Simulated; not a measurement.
# CsCl (Fm-3m), two-dimensional strain map

Computed with DFT LDA, scalar-relativistic, plane waves, PAW. Cutoff 420 eV, Γ-centred 6×6×6 k-points, Gaussian smearing of 0.05 eV. No spin polarisation. Energies are free energies at this smearing, counted from the undisturbed cell; pressure is positive in compression.

Reference structure (as given, not relaxed at this level; it stands at -1.7 GPa; this rock-salt form isn't the usual structure):

```
CELL_PARAMETERS angstrom
0.00000 3.51000 3.51000
3.51000 0.00000 3.51000
3.51000 3.51000 0.00000
ATOMIC_POSITIONS crystal
Cs 0.00000 0.00000 0.00000
Cl 0.50000 0.50000 0.50000
```

The cell is strained by p along both x and y and by q along z, fractional coordinates fixed. Points are written (p, q).

p was sampled at -0.080, -0.040, 0.000, 0.040, 0.080 and q at -0.080, -0.040, 0.000, 0.040, 0.080.

Question: Where on the computed points is the energy highest, and how high?

Answer: At (0.080, 0.080): 167.9 meV/atom.

Question: Away from (0, 0), which computed point is lowest?

Answer: (-0.040, -0.040): -30.9 meV/atom.

The map, in meV/atom:

```
 p \ q  -0.080  -0.040  0.000  0.040  0.080
-0.080    11.6    -5.1   -1.6   12.5   31.3
-0.040   -19.3   -30.9  -22.8   -4.7   17.8
 0.000    -6.0   -12.6    0.0   22.3   48.4
 0.040    31.2    29.4   46.5   72.8  102.7
 0.080    79.6    82.5  103.9  134.3  167.9
```

Run times: 25 of the runs behind this (LDA single point; inputs of 2 atoms) needed 0.88 to 2.3 s of wall time each (median 1.6 s), on one thread of Arm Neoverse N1 (where recorded). Some hosts were shared, and the program was a development build.
